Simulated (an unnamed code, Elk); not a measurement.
**Deep levels in Bi₂Te₃**

```yaml
crystal:
  lattice:
    - [2.20850, 1.27508, 9.94667]
    - [-2.20850, 1.27508, 9.94667]
    - [0.00000, -2.55016, 9.94667]
  atoms:
    - { symbol: Bi, position: [0.81200, 0.81200, 0.81200] }
    - { symbol: Bi, position: [0.40200, 0.40200, 0.40200] }
    - { symbol: Te, position: [0.61100, 0.61100, 0.61100] }
    - { symbol: Te, position: [0.20000, 0.20000, 0.20000] }
    - { symbol: Te, position: [0.00000, 0.00000, 0.00000] }
```

Atoms are numbered in the order listed.

The geometry is COD entry 9012858, unchecked; take it as a test cell.

Level of theory: Elk 11.2.3 with local patches, DFT, PBE, all-electron APW+lo, Dirac cores, scalar-relativistic bands.

Settings: a Γ-centred 7×7×7 k mesh, Fermi–Dirac smearing of 0.0816 eV, R·Kmax = 8 on the mean sphere radius, lmax = 10, no spin polarisation; the unnamed code's LAPW agrees with Elk's plain run of this crystal in finding no gap (where the two part, Elk's levels and gaps are left out).

Levels are Kohn–Sham eigenvalues in eV below the Fermi level. Cores are solved by the Dirac equation on point nuclei, without Breit or QED terms; the bands are scalar-relativistic. These are initial-state values: measured binding energies are usually larger (except deep s levels of the heaviest atoms), while splittings and shifts carry over better.

Bi1 (sphere radius 2.74 bohr, 81.00 e inside): 1s 90519.1, 2s 16245.6, 2p1/2 15605.8, 2p3/2 13285.6, 3s 3918.0, 3p1/2 3629.4, 3p3/2 3109.9, 3d3/2 2638.4, 3d5/2 2528.3, 4s 896.20, 4p1/2 770.82, 4p3/2 642.79, 4d3/2 439.24, 4d5/2 415.35, 4f5/2 151.22, 4f7/2 145.73, 5s 153.36, 5p1/2 109.95, 5p3/2 85.31
Bi2 (sphere radius 2.74 bohr, 80.99 e inside): 1s 90518.5, 2s 16245.1, 2p1/2 15605.3, 2p3/2 13285.1, 3s 3917.4, 3p1/2 3628.9, 3p3/2 3109.4, 3d3/2 2637.9, 3d5/2 2527.8, 4s 895.67, 4p1/2 770.30, 4p3/2 642.27, 4d3/2 438.71, 4d5/2 414.82, 4f5/2 150.69, 4f7/2 145.20, 5s 152.82, 5p1/2 109.41, 5p3/2 84.76
Te3 (sphere radius 2.54 bohr, 49.69 e inside): 1s 31602.5, 2s 4840.8, 2p1/2 4535.1, 2p3/2 4260.6, 3s 959.71, 3p1/2 834.02, 3p3/2 782.86, 3d3/2 561.25, 3d5/2 550.55, 4s 159.64, 4p1/2 116.45, 4p3/2 106.74
Te4 (sphere radius 2.54 bohr, 49.72 e inside): 1s 31602.7, 2s 4841.0, 2p1/2 4535.2, 2p3/2 4260.8, 3s 959.89, 3p1/2 834.21, 3p3/2 783.04, 3d3/2 561.44, 3d5/2 550.74, 4s 159.83, 4p1/2 116.64, 4p3/2 106.93
Te5 (sphere radius 2.54 bohr, 49.64 e inside): 1s 31603.1, 2s 4841.4, 2p1/2 4535.6, 2p3/2 4261.1, 3s 960.26, 3p1/2 834.57, 3p3/2 783.41, 3d3/2 561.80, 3d5/2 551.10, 4s 160.18, 4p1/2 117.00, 4p3/2 107.29

Question: What are the spin–orbit splittings of the core shells of Bi1?

Answer: 2p 2320.2 eV, 3p 519.5 eV, 3d 110.1 eV, 4p 128.0 eV, 4d 23.9 eV, 4f 5.5 eV, 5p 24.6 eV.

Wall times with 5 atoms in the input: unnamed code, 4.1 min on 2 threads of Arm Neoverse V1. Time covers all that its run computed. The hosts were shared, and the unnamed code was a development build.
